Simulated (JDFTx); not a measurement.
The system is Ni.

```xyz
1
Lattice="0.0000 1.7376 1.7376 1.7376 0.0000 1.7376 1.7376 1.7376 0.0000" Properties=species:S:1:pos:R:3 pbc="T T T"
Ni    0.0000    0.0000    0.0000
```

Base run:

```yaml
Program: JDFTx 1.7.0 (patched build)
Functional: PBE
Potentials_or_basis: PseudoDojo-SR-PBE-0.5-standard with smoothed tails
Cutoff: 1333 eV
Density_cutoff: 5333 eV
k_mesh: 13 × 13 × 13
Occupations: fermi-dirac, width 0.05 eV
Spin: collinear spin, ferromagnetic start
Starting_moments: "[1.0] μB"
Fixed_moment: 4 μB
```

Its results: pressure 166.8 GPa; site moments Ni +2.96 μB.

**Question.** The run is repeated on the same cell with these changes: fixed moment from 4 μB to 2 μB. What comes out?

**Answer.** Pressure 37.9 GPa; site moments Ni +1.75 μB.

Caveats: the pressure on the cell as given is tens of GPa; the total moment is fixed, so each spin has its own Fermi level; the moment is held away from its start (some runs).

Of two timed runs behind this (PBE single point), the shorter needed 55 s of wall time and the longer 57 s, on one thread of Intel Xeon 6975P-C (Granite Rapids). Launch command: `jdftx -c 1 -i Ni.in -o Ni.out`. The hosts were shared with other jobs, which can slow a run.
